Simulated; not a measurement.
**CsICl2: levels along high-symmetry lines**

```
CELL_PARAMETERS angstrom
3.18372 1.83812 4.14586
-3.18372 1.83812 4.14586
0.00000 -3.67625 4.14586
ATOMIC_POSITIONS crystal
Cs 0.00000 0.00000 0.00000
I 0.50000 0.50000 0.50000
Cl 0.70555 0.70555 0.70555
Cl 0.29445 0.29445 0.29445
```

Atoms are numbered in the order listed.

Structure from Materials Project entry mp-22990 (possibly hypothetical), not relaxed further.

No spin–orbit coupling, which matters for the heavy atoms here.

Method: DFT, PBEsol, all-electron LAPW, scalar-relativistic.

Sampling and basis: a Γ-centred 5×5×5 k mesh, Fermi–Dirac smearing of 0.02 eV, basis error target 1 meV/atom, no spin polarisation.

Points in fractions of the reciprocal vectors of this cell: Γ (0, 0, 0), T (0.5, 0.5, 0.5), H2 (0.702, 0.298, 0.5), H0 (0.5, -0.298, 0.298), L (0.5, 0, 0), S0 (0.399, -0.399, 0), S2 (0.601, 0, 0.399), F (0.5, 0, 0.5). The path joins them by straight lines in the order Γ–T–H2–H0–L–Γ–S0–S2–F; legs that retrace an earlier one aren't tabulated. Energies are in eV from the top of the valence band.

Is there a gap?

2.18 eV.

List the levels between -5 and 5 eV at the symmetry points.


Γ: -4.60, -2.38 (×2), -2.15, -1.76 (×2), -0.87 (×2), 2.67, 4.66
T: -4.40, -3.09 (×2), -1.64, -1.42 (×2), -0.11 (×2), 2.37
H2: -4.48, -2.99, -2.62, -1.74, -1.72, -1.42, -0.35, -0.16, 2.35
H0: -4.48, -2.99, -2.62, -1.74, -1.72, -1.42, -0.35, -0.16, 2.35
L: -4.62, -2.90, -2.16, -1.81 (×2), -1.64, -1.14, -0.24, 2.35
S0: -4.43, -3.02, -2.14, -2.05, -1.84, -1.40, -0.72, -0.09, 2.49
S2: -4.43, -3.02, -2.14, -2.05, -1.84, -1.40, -0.72, -0.09, 2.49
F: -4.40, -2.92, -2.20, -2.10, -1.80, -1.43, -0.69, 0.00, 2.49

Run time: the run behind this (4 atoms in its input) took 1.9 min of wall time on one thread (processor not recorded). The program was a development build.
